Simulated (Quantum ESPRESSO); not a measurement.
## SnPt under changes of volume

One of the cells (19.814 Å³/atom); the others are scaled copies at fixed shape and fractional positions:

```
Pt Sn
1.0
     4.10140    0.00000    0.00000
    -2.05070    3.55192    0.00000
     0.00000    0.00000    5.44050
Pt Sn
2 2
Direct
  0.00000 0.00000 0.50000
  0.00000 0.00000 0.00000
  0.66667 0.33333 0.75000
  0.33333 0.66667 0.25000
```

```yaml
Program: Quantum ESPRESSO 7.5
Functional: r2SCAN
Potentials_or_basis: SG15 PBE 1.2
Cutoff: 952 eV
Density_cutoff: 3810 eV
k_mesh: 4 × 4 × 3
Occupations: fermi-dirac, width 0.05 eV
Spin: no spin polarisation
```

```tsv
volume (Å³/atom)	energy over the lowest point (meV/atom)	pressure (GPa)
18.625	62.49	14.3
19.022	32.60	9.8
19.418	13.01	5.9
19.814	2.51	2.5
20.210	0.00	-0.5
20.607	?	?
21.003	14.88	-5.4
```

What does the run at 20.607 Å³/atom give?

Energy over the lowest point 4.43 meV/atom; pressure -3.1 GPa.

Worked out: A Birch-Murnaghan fit of order 3 (a polynomial in V^(-2/3)) to the other rows has its minimum at 20.15 Å³/atom with B0 = V·E''(V) = 146 GPa and B' = 5.7 at fixed shape and positions, which overstates the stiffness. It gives 4.38 meV/atom at 20.607 Å³/atom, against the run's 4.43, and -dE/dV = -3.1 GPa, against -3.1.

Energies are extrapolated to zero smearing.

Caveats: all runs use coarse meshes; the potentials were made for another functional, which shifts forces and pressure.

Cost: 7 timed runs behind this (r2SCAN single point; inputs of 4 atoms) took 2.6 to 3 min of wall time each (median 2.8 min), on 2 MPI ranks of AMD EPYC 7R43 (Zen 3). Launch command: `OMP_NUM_THREADS=1 mpirun -n 2 pw.x -nk 2 -in pw.in > pw.out`. The hosts were shared, so the times are rough.
